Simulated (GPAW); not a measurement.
Runs of GPAW 26.7.0 on Te. Symmetry: P3_121, No. 152, trigonal system. Conventional cell: a = 4.454 Å, b = 4.454 Å, c = 5.924 Å, α = 90.00°, β = 90.00°, γ = 120.00°. Around Te (site symmetry 2) lie 2 Te at 2.86 Å. 

```csv
task,level,potentials or basis,cell,k mesh,cutoff (eV),smearing,optimizer,fmax,max steps,convergence,eigensolver,gap on the mesh (eV),pressure (GPa),relaxed volume (Å³/atom),largest force (eV/Å)
relaxation of cell and atoms,PBEsol,"PAW data sets generated in the run's folder for this functional, pw",relaxed,7 × 7 × 5,600,fermi-dirac 0.05 eV,BFGS,0.01 eV/Å,60,density=1e-05 forces=0.0001,-,0.46,0.0,31.80,-
relaxation of cell and atoms,PBE,"GPAW PAW data sets (gpaw-data 1.2.1), pw",relaxed,7 × 7 × 5,600,fermi-dirac 0.05 eV,LBFGS,0.05 eV/Å,60,density=1e-05 forces=0.0001,-,0.60,0.1,34.49,0.02
relaxation of cell and atoms,BLYP+D3,"PAW data sets generated in the run's folder for this functional, pw",relaxed,5 × 5 × 3,600,fermi-dirac 0.05 eV,BFGS,0.02 eV/Å,100,-,davidson,0.98,0.0,36.56,-
single point,PBEsol,"PAW data sets generated in the run's folder for this functional, pw",as given,7 × 7 × 5,600,fermi-dirac 0.05 eV,-,-,-,-,-,0.59,-1.3,-,(c)
band structure,LDA,"the program's PAW data sets (release 1.2.1) made for this functional, other valence, pw",as given,5 × 5 × 3,600,fermi-dirac 0.05 eV,-,-,-,-,-,-,(b),-,0.02
band structure,PBE,"GPAW PAW data sets (gpaw-data 1.2.1), pw",as given,7 × 7 × 5,600,fermi-dirac 0.05 eV,-,-,-,-,-,-,1.1,-,0.11
relaxation of cell and atoms,revPBE+D3(BJ),"the program's PAW data sets (release 1.2.1) made for this functional, pw",relaxed,7 × 7 × 5,600,fermi-dirac 0.05 eV,BFGS,0.05 eV/Å,40,density=1e-05 forces=0.0001,-,0.41,-0.2,30.76,0.05
one-shot levels of the hybrid HSE06,LDA,"the program's PAW data sets (release 1.2.1) made for this functional, pw",as given,4 × 4 × 3,500,fermi-dirac 0.05 eV,-,-,-,-,-,0.74,-2.3,-,0.01
band structure,PBE,"PAW data sets generated in the run's folder for this functional, pw",as given,5 × 5 × 3,600,fermi-dirac 0.05 eV,-,-,-,-,-,-,1.1,-,0.12
band structure,RPBE,"the program's PAW data sets (release 1.2.1) made for this functional, pw",as given,7 × 7 × 5,600,fermi-dirac 0.05 eV,-,-,-,-,-,-,2.4,-,0.11
band structure,GLLB-SC,"the program's PAW data sets (release 1.2.1) made for this functional, pw",as given,5 × 5 × 3,600,fermi-dirac 0.05 eV,-,-,-,-,-,0.43,-,-,-
single point,RPBE,"the program's PAW data sets (release 1.2.1) made for this functional, pw",as given,7 × 7 × 5,600,gaussian 0.02 eV,-,-,-,-,-,(a),2.4,-,0.11
```

Alike in all rows: no spin polarisation.

**Question.** Estimate the missing entries.

**Answer.** (a) 0.66; (b) -4.4; (c) 0.07.

Caveats: spin-orbit coupling is left out, which moves the levels of the heavy elements (some runs); an odd mesh through Γ misses points on the zone boundary, where band edges often lie (some runs); the real-space grid changes only in steps as the cell moves (some runs); the cutoff is short for stress and forces, so pressures can be off by a GPa or more (some runs); energy and the plain gap are those of the semilocal run (some runs); the hybrids' values are one shot on its orbitals and mesh (some runs); the GLLB-SC gap is the Kohn-Sham gap of the path plus the derivative discontinuity (some runs).

A k mesh can miss the band edges, and the runs leave out spin-orbit coupling on Te.

Not every run made on this cell is shown here.

Cost: 12 timed runs behind this (inputs of 3 atoms) took 83 s to 12 min of wall time each (median 2.9 min), on one thread of various Arm Neoverse and Intel Xeon processors. Among them: RPBE single point, 83 s; PBEsol single point, 92 s; RPBE band structure, 2.6 min; PBE band structure (2 runs), 1.7 to 3.7 min each; PBE cell relaxation, 4.6 min; PBEsol cell relaxation, 12 min. The times give a sense of scale, and aren't a controlled comparison. The hosts were shared with other jobs, which can slow a run.
